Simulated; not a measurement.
# MnAu (P4/mmm): further runs

One crystal, MnAu, is run at these levels: r2SCAN, PBE; tasks: single point, equation of state, phonons.

Everything below comes from runs of the program. Logs are shortened: lines on timing, memory, paths and dates and some standing lists are left out, and cuts for length are marked.

## 1. The structure

It takes space group P4/mmm (No. 123, tetragonal). The conventional cell has a = 3.189 Å, b = 3.189 Å, c = 3.310 Å, α = 90.00°, β = 90.00°, γ = 90.00°. Au (site symmetry 4/mmm) has 8 Mn at 2.80 Å and 4 Au at 3.19 Å as nearest neighbours. Around Mn (site symmetry 4/mmm) lie 8 Au at 2.80 Å and 4 Mn at 3.19 Å.

The cell comes from a database or a generator and needn't be the stable form of this composition.

## 2. Single point, r2SCAN, collinear spin, ferromagnetic start, 15.82 Å³/atom (volume scaled by 0.94)

Contents of input.yaml:

```yaml
crystal:
  lattice:
    - [3.1236307145, 0.0, 0.0]
    - [0.0, 3.1236307145, 0.0]
    - [0.0, 0.0, 3.2422958166]
  atoms:
    - { symbol: Au, position: [0.0, 0.0, 0.0] }
    - { symbol: Mn, position: [0.5, 0.5, 0.5], spin: 4.0 }
hamiltonian:
  xc: r2scan
  pseudopotentials: { kind: paw }
magnetization:
  spin_polarized: true
kpoints:
  mp_grid: { grid: [8, 8, 8] }
scf:
  occupations: { method: fermi_dirac, width: 0.05 }
output:
  forces: true
  stress: true
  eigenvalues: true
```

Potentials or basis: built-in PAW.

Launch:

```
> dft run input.yaml --threads 2 --pin off --max-ram 5632MiB --backend cpu --events-out ev --progress --plain --runs-dir out
```

What it wrote:

```text
Warning: RAYON_NUM_THREADS=2 ignored (pool sized by the plan → 2); use --threads N
Engine: dft, x86_64-unknown-linux-gnu
Pseudopotentials: kind: paw
Pseudopotential: Au, paw, valence charge 19, recommended cutoff 500 eV (meta_gga), Au.paw
Pseudopotential: Mn, paw, valence charge 15, recommended cutoff 500 eV (meta_gga), Mn.paw
Functional definition: r2SCAN
  parameter k0 = 0.174
  parameter k1 = 0.065
  parameter a1 = 4.9479
  exchange = r2scan_x(k0 = k0, k1 = k1, a1 = a1)
  correlation = r2scan_c
Crystal: 2 atoms, lattice volume = 31.635 Å³
Basis set: ecut = 500 eV, 783 PW (Γ), exchange–correlation on 96×96×96 points (64 copies of the dense FFT grid, shifted against one another)
Bands: 23, of which v1, the nominal top of the filled ones, is band 17 counted from 1 (16 counted from 0)
Symmetry: 16 space group operations
Space group: P4/mmm (ITA 123), of the structure as read, at distance tolerance 3.2e-5 Å
Magnetic group: BNS 123.339 (UNI 999), of the structure as read, at distance tolerance 3.2e-5 Å
k-points: 75 of 512
Non-local potential: Au, projectors of the file, l = 0: 3, l = 1: 2, l = 2: 2, l = 3: 1
Non-local potential: Mn, projectors of the file, l = 0: 3, l = 1: 2, l = 2: 3, l = 3: 1
PAW form: soft (Blöchl's): semilocal exchange-correlation on the pseudo side does not see the compensation charge
PAW frozen core: Au, regenerated for the run's functional (the file was generated under x = pbe(κ = 0.804, μ = 0.2195149727645171), c = pbe(β = 0.06672455060314922))
PAW frozen core: Mn, regenerated for the run's functional (the file was generated under x = pbe(κ = 0.804, μ = 0.2195149727645171), c = pbe(β = 0.06672455060314922))
PAW one-centre angular grid: Au, 590 points (default); XC on 160 Gauss nodes
PAW one-centre angular grid: Mn, 590 points (default); XC on 160 Gauss nodes
Initial density: superposition of atomic densities (chi_scale 0.1, normalization cell, long waves kept (reshape's long-wave potential 0.00 eV rms))
Starting moments: Σ|m| = 4 μB on 1 of 2 sites
Initial wavefunctions: pseudopotential atomic-orbital guess
Functional: x = r2scan, c = r2scan; τ floored in thin density (d = 2e-4 eV/Å³)
SCF iter   1: F=—  HF=-17071.794979 eV  |F-HF|=—  |Δ(HF+E_count)|=         —  Δρ=1.51e-1 (↑1.51e-1 ↓1.46e-1)  dr2=3.86e1  dr2_τ=2.78e-1  dr2_m=1.53e-1  M=3.948 μB ∫|m|=3.997 μB  β_m=1.00  ethr=3.10e-3  ⟨swp⟩=4.4  Hψ=12641  notcnv=0
Mixer restart at iter 1: flushing history
preconditioner: auto → none  [metal: Δε(μ)=0.009 eV  Ē_g=8.874 eV  σ=0.050 eV  W_gap=0.04  n_scr=6 (ndim 8)  ℏωp=28.0 eV  f_vac=0.000  D(μ)=3.08/eV (n_scr^D=32)  sad-step TF]
SCF iter   2: F=—  HF=-17068.873916 eV  |F-HF|=—  |Δ(HF+E_count)|=    2.92e0  Δρ=6.33e-2 (↑6.33e-2 ↓5.50e-2)  dr2=7.40e0  dr2_τ=8.27e-2  dr2_m=1.41e-2  M=4.025 μB ∫|m|=4.178 μB  β_m=1.00  ethr=3.10e-3  ⟨swp⟩=3.0  Hψ=8496  notcnv=0  defer=49  κ⁻¹=1.0e0(r=1)
SCF iter   3: F=—  HF=-17067.869195 eV  |F-HF|=—  |Δ(HF+E_count)|=    1.00e0  Δρ=1.92e-2 (↑1.92e-2 ↓1.43e-2)  dr2=2.96e-1  dr2_τ=3.09e-3  dr2_m=8.38e-3  M=4.054 μB ∫|m|=4.291 μB  β_m=1.00  ethr=3.10e-3  ⟨swp⟩=3.1  Hψ=7107  notcnv=0  defer=76  κ⁻¹=2.2e-2(r=2)
SCF iter   4: F=—  HF=-17067.897299 eV  |F-HF|=—  |Δ(HF+E_count)|=         —  Δρ=1.57e-2 (↑1.02e-2 ↓1.57e-2)  dr2=5.43e-2  dr2_τ=3.14e-3  dr2_m=1.86e-2  M=4.179 μB ∫|m|=4.414 μB  β_m=1.00  ethr=8.70e-4  ⟨swp⟩=2.1  Hψ=5956  notcnv=0  defer=101
Mixer restart at iter 4: flushing history
SCF iter   5: F=—  HF=-17067.936587 eV  |F-HF|=—  |Δ(HF+E_count)|=   3.93e-2  Δρ=7.79e-3 (↑5.84e-3 ↓7.79e-3)  dr2=2.03e-2  dr2_τ=8.48e-4  dr2_m=1.20e-3  M=4.209 μB ∫|m|=4.439 μB  β_m=1.00  ethr=1.60e-4  ⟨swp⟩=2.5  Hψ=6833  notcnv=0  defer=104  κ⁻¹=1.0e0(r=1)
SCF iter   6: F=—  HF=-17068.000843 eV  |F-HF|=—  |Δ(HF+E_count)|=   6.43e-2  Δρ=2.93e-3 (↑2.04e-3 ↓2.93e-3)  dr2=3.21e-3  dr2_τ=9.31e-5  dr2_m=1.29e-4  M=4.240 μB ∫|m|=4.467 μB  β_m=1.00  ethr=5.96e-5  ⟨swp⟩=2.1  Hψ=6813  notcnv=0  defer=104  κ⁻¹=9.0e-2(r=2)
SCF iter   7: F=—  HF=-17068.027855 eV  |F-HF|=—  |Δ(HF+E_count)|=   2.70e-2  Δρ=1.48e-3 (↑8.52e-4 ↓1.48e-3)  dr2=1.41e-3  dr2_τ=1.19e-5  dr2_m=4.73e-5  M=4.255 μB ∫|m|=4.479 μB  β_m=1.00  ethr=9.45e-6  ⟨swp⟩=2.0  Hψ=6794  notcnv=0  defer=104  κ⁻¹=2.9e-3(r=3)
SCF iter   8: F=—  HF=-17068.042608 eV  |F-HF|=—  |Δ(HF+E_count)|=   1.48e-2  Δρ=4.30e-4 (↑1.94e-4 ↓4.30e-4)  dr2=6.96e-5  dr2_τ=1.59e-6  dr2_m=1.39e-5  M=4.272 μB ∫|m|=4.495 μB  β_m=1.00  ethr=4.14e-6  ⟨swp⟩=2.0  Hψ=6863  notcnv=0  defer=104  κ⁻¹=4.1e-4(r=4)
SCF iter   9: F=—  HF=-17068.042557 eV  |F-HF|=—  |Δ(HF+E_count)|=   5.07e-5  Δρ=1.75e-4 (↑1.75e-4 ↓1.64e-4)  dr2=2.54e-5  dr2_τ=2.84e-7  dr2_m=4.16e-8  M=4.277 μB ∫|m|=4.499 μB  β_m=1.00  ethr=2.05e-7  ⟨swp⟩=2.0  Hψ=6112  notcnv=0  defer=104  κ⁻¹=2.1e-4(r=5)
SCF iter  10: F=—  HF=-17068.042718 eV  |F-HF|=—  |Δ(HF+E_count)|=   1.61e-4  Δρ=7.70e-5 (↑7.70e-5 ↓7.58e-5)  dr2=3.35e-6  dr2_τ=7.75e-8  dr2_m=4.93e-8  M=4.275 μB ∫|m|=4.498 μB  β_m=1.00  ethr=7.47e-8  ⟨swp⟩=2.0  Hψ=6062  notcnv=0  defer=104  κ⁻¹=3.9e-5(r=6)
SCF iter  11: F=—  HF=-17068.042748 eV  |F-HF|=—  |Δ(HF+E_count)|=   3.00e-5  Δρ=2.42e-5 (↑2.42e-5 ↓2.32e-5)  dr2=2.57e-7  dr2_τ=5.06e-9  dr2_m=1.74e-8  M=4.275 μB ∫|m|=4.498 μB  β_m=1.00  ethr=9.86e-9  ⟨swp⟩=2.0  Hψ=6044  notcnv=0  defer=104  κ⁻¹=3.3e-6(r=7)
SCF iter  12: F=—  HF=-17068.042750 eV  |F-HF|=—  |Δ(HF+E_count)|=   1.89e-6  Δρ=1.22e-5 (↑1.03e-5 ↓1.22e-5)  dr2=5.25e-8  dr2_τ=1.88e-9  dr2_m=1.35e-8  M=4.275 μB ∫|m|=4.498 μB  β_m=1.00  ethr=7.57e-10  ⟨swp⟩=2.0  Hψ=6028  notcnv=0  defer=104  κ⁻¹=9.1e-7(r=8)
SCF iter  13: F=—  HF=-17068.042751 eV  |F-HF|=—  |Δ(HF+E_count)|=   1.38e-6  Δρ=5.09e-6 (↑5.09e-6 ↓4.07e-6)  dr2=8.36e-9  dr2_τ=3.85e-10  dr2_m=9.91e-10  M=4.275 μB ∫|m|=4.498 μB  β_m=1.00  ethr=1.54e-10  ⟨swp⟩=2.0  Hψ=6038  notcnv=0  defer=104  κ⁻¹=2.4e-7(r=8)
SCF iter  14: F=-17068.042752 eV  HF=-17068.042752 eV  |F-HF|=7.17e-9  |Δ(HF+E_count)|=   5.46e-8  Δρ=3.38e-6 (↑2.81e-6 ↓3.38e-6)  dr2=1.24e-8  dr2_τ=7.68e-11  dr2_m=1.05e-10  M=4.275 μB ∫|m|=4.498 μB  ethr=2.46e-11  ⟨swp⟩=5.0  Hψ=13745  notcnv=0
SCF 1 converged in 14 iterations: F = -17068.042752 eV  dr2 = 1.24e-8
this state was not tested for a lower state beside it, because the mixer in use, unlike msr1, does not test its closes by its own steps (another_mixer; see scf.mixing.algorithm and scf.lower_state_search)
SCF converged after 14 iterations
Magnetization: 4.2753 μB (19.1376 up, 14.8624 down)
Absolute magnetization: 4.4995 μB (∫|ρ↑−ρ↓|, with the PAW one-centre terms)
Spin contamination: 0.1734 ħ² per cell (⟨S²⟩ above its minimum at these occupations)
Per-site moments (μB) at R_I (Å): [(0.08731168206347555, 1.130178861147839), (4.1328628876410365, 1.130178861147839)]
Free energy (F): -17068.042752 eV
Harris-Foulkes:  -17068.042752 eV  (|F-HF|=7.17e-9)
Internal energy: -17068.034458 eV  (E = F + TS)
E sigma→0 (E₀):  -17068.038605 eV
Entropy (-TS):   -0.008294 eV (-4.147 meV/atom)
Fermi energy:    18.489303 eV
--- Per-component energies (eV) ---
  E_band       = -491.480359
  E_kinetic    = 905.899046
  E_local      = -3610.098783  (includes V_loc(G=0)·N_el)
  E_nonlocal   = 325.308190
  E_hartree    = 1510.052527
  E_xc         = -327.259109
  E_vxc        = -468.171852  (∫ρ·V_xc dr)
  E_paw        = -11046.025782  (= ΣΔE_a)
  E_vpaw       = -697.021063  (= ΣTr[D̂ρ^β])
  E_aug_tail   = 0.000760  (compensation charges beyond the density's cutoff)
  E_vtau       = 32.495374  (kinetic-family band-sum trace: ∫τ·v_τ [+ j·A + Jᵃ·Aᵃ] dr)
  E_ewald      = -4825.451940
  E_core_change = -0.459367  (= ΣΔE_core)
  E_smearing   = -0.008294  (= −TS)
  E_closure    = 0.000000  (closes the sum)
  Σ components = -17068.042752   (vs F -17068.042752, Δ=0.00e0)
--- Forces (eV/Å), atoms counted from 1 ---
  atom   1  Au    -0.00000000     0.00000000     0.00000000
  atom   2  Mn     0.00000000     0.00000000     0.00000000
  max |Σ_I F_I| component: 8.40e-29 eV/Å
--- Stress (GPa, compression-positive) ---
        6.564496       0.000000       0.000000
        0.000000       6.564496       0.000000
        0.000000       0.000000       6.960914
  P = ⅓ Tr σ = 6.6966 GPa (66.966 kbar)
--- Band table (eV; the first three rows and the last of 150) ---
  k-point 0 ↑: bands = ["-90.0112", "-66.8921", "-40.8466", "-40.8413", "-40.8413", "-34.3727", "-34.3527", "-34.3527", "8.3718", "11.3518", "11.3581", "13.4298", "13.4298", "13.6330", "15.2405", "15.4283", "16.2685", "16.3244", "16.3244", "24.1500", "25.3331", "25.3331", "30.7165"]
  k-point 1 ↑: bands = ["-90.0111", "-66.8919", "-40.8508", "-40.8408", "-40.8408", "-34.3762", "-34.3528", "-34.3528", "8.6460", "11.4511", "11.5049", "13.4215", "13.4215", "13.7044", "15.1146", "15.4532", "16.1002", "16.1002", "16.1809", "22.5894", "25.8989", "25.8989", "31.8992"]
  k-point 2 ↑: bands = ["-90.0108", "-66.8915", "-40.8610", "-40.8397", "-40.8397", "-34.3846", "-34.3528", "-34.3528", "9.4081", "11.7246", "11.8975", "13.4089", "13.4089", "13.9013", "14.7760", "15.5100", "15.6103", "15.6103", "15.9451", "19.9201", "27.3987", "27.3987", "31.8253"]
  k-point 74 ↓: bands = ["-89.8938", "-61.1086", "-40.7366", "-40.7366", "-40.7202", "-28.6362", "-28.6362", "-28.6318", "12.0072", "12.1131", "12.1131", "15.1089", "15.2941", "17.1276", "17.2386", "17.2386", "21.4790", "21.5962", "21.8679", "25.8756", "25.8756", "26.1258", "26.8056"]
```

Wall time 26 s (2 threads of Intel Xeon at 2.50GHz (Skylake/Cascade Lake), shared host); peak memory 0.5 GiB.

What came out:

* Free energy: -17068.0428 eV
* Pressure: 6.7 GPa
* Band gap on the k mesh: none (metal or under the smearing width)
* Net moment: 4.28 μB per cell
* Absolute moment: 4.50 μB per cell
* Site moments: Au +0.09; Mn +4.13 μB

Caveat: the magnetic or orbital state may not be the lowest; the PAW data sets come from PBE, with cores solved anew for the run's functional, which leaves a small shift of forces and pressure.

## 3. Single point, r2SCAN, collinear spin, ferromagnetic start, 16.15 Å³/atom (volume scaled by 0.96)

input.yaml, as its differences from that of step 2:

```diff
@@ -2,5 +2,5 @@
   lattice:
-    - [3.1236307145, 0.0, 0.0]
-    - [0.0, 3.1236307145, 0.0]
-    - [0.0, 0.0, 3.2422958166]
+    - [3.1456288387, 0.0, 0.0]
+    - [0.0, 3.1456288387, 0.0]
+    - [0.0, 0.0, 3.265129638]
   atoms:
@@ -21 +21,5 @@
   eigenvalues: true
+  write_density: true
+  write_potential: true
+  elf: true
+  volumetric_format: npy
```

Potentials or basis: built-in PAW.

Launch:

```
> dft run input.yaml --threads 2 --pin off --max-ram 5632MiB --backend cpu --events-out ev --progress --plain --runs-dir out
```

Run time: 29 s. Hardware: 2 threads of Intel Xeon at 2.50GHz (Skylake/Cascade Lake), shared host; peak memory 0.51 GiB.

Results (log left out):

- Free energy: -17068.0641 eV
- Pressure: 3.5 GPa
- Band gap on the k mesh: none (metal or under the smearing width)
- Net moment: 4.30 μB per cell
- Absolute moment: 4.53 μB per cell
- Site moments: Au +0.08; Mn +4.16 μB

Caveat: the magnetic or orbital state may not be the lowest; the PAW data sets come from PBE, with cores solved anew for the run's functional, which leaves a small shift of forces and pressure.

(Part 1 of 2 ends here.)
